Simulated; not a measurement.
## Ge and its substituted relatives

The calculation used DFT PBEsol, scalar-relativistic, plane waves, PAW. Run with 420 eV cutoff, 12×12×12 k-mesh, Gaussian smearing of 0.10 eV, no spin polarisation.

Reference structure (relaxed):

```cif
data_structure
_symmetry_space_group_name_H-M 'Fd-3m:1'
_symmetry_Int_Tables_number 227
_cell_length_a 5.6749
_cell_length_b 5.6749
_cell_length_c 5.6749
_cell_angle_alpha 90.000
_cell_angle_beta 90.000
_cell_angle_gamma 90.000
_cell_volume 182.75
loop_
_atom_site_label
_atom_site_type_symbol
_atom_site_symmetry_multiplicity
_atom_site_Wyckoff_symbol
_atom_site_fract_x
_atom_site_fract_y
_atom_site_fract_z
_atom_site_occupancy
Ge1 Ge 8 a 0.50000 0.00000 0.50000 1
```

Each substitution replaces an element on all its sites; cell and atoms are then relaxed within the symmetry of the start. The crystals needn't be the stable forms of their compositions. Mesh and smearing follow each crystal's size and gap, and all runs are without spin polarisation. Gaps are Kohn–Sham gaps over the whole zone.

Energies of formation count from the elements' standard states in the same functional (gases as molecules, bromine and mercury as crystals, carbon as graphite, phosphorus as black phosphorus), at zero temperature and without zero-point motion.

Spin-orbit coupling is left out, which matters for the bands and energies of heavy elements.

Q: Rank these by volume per atom, smallest first.
A. C (Ge→C)
B. Pb (Ge→Pb)
C. Ge (the start)
D. Hf (Ge→Hf)
E. Ru (Ge→Ru)
F. As (Ge→As)
G. Sn (Ge→Sn)

A: A (5.61 Å³), E (19.58 Å³), C (22.84 Å³), F (27.01 Å³), D (32.42 Å³), G (34.98 Å³), B (41.30 Å³).

Q: Rank them by formation energy in this structure, most negative first. Some lie within 10 meV/atom of each other, which is a tie at this accuracy.
A. Ge (the start)
B. Hf (Ge→Hf)
C. Ru (Ge→Ru)
D. As (Ge→As)
E. Pb (Ge→Pb)
F. Sn (Ge→Sn)
G. C (Ge→C)

A: A (-0.003 eV/atom), G (0.023 eV/atom), F (0.028 eV/atom), E (0.323 eV/atom), D (0.381 eV/atom), C (1.373 eV/atom), B (2.792 eV/atom).

Time and hardware: 15 of the runs behind this needed 0.39 to 34 s of wall time each (median 6.6 s), on 1 to 4 threads of Arm Neoverse V2 or Intel Xeon Platinum 8259CL (Skylake/Cascade Lake), where recorded. Launch command of the longest: `dft run input.yaml --threads 1 --pin off --max-ram 2560MiB --backend cpu --events-out ev --progress --plain --runs-dir out`. Some hosts were shared, and the program was a development build.
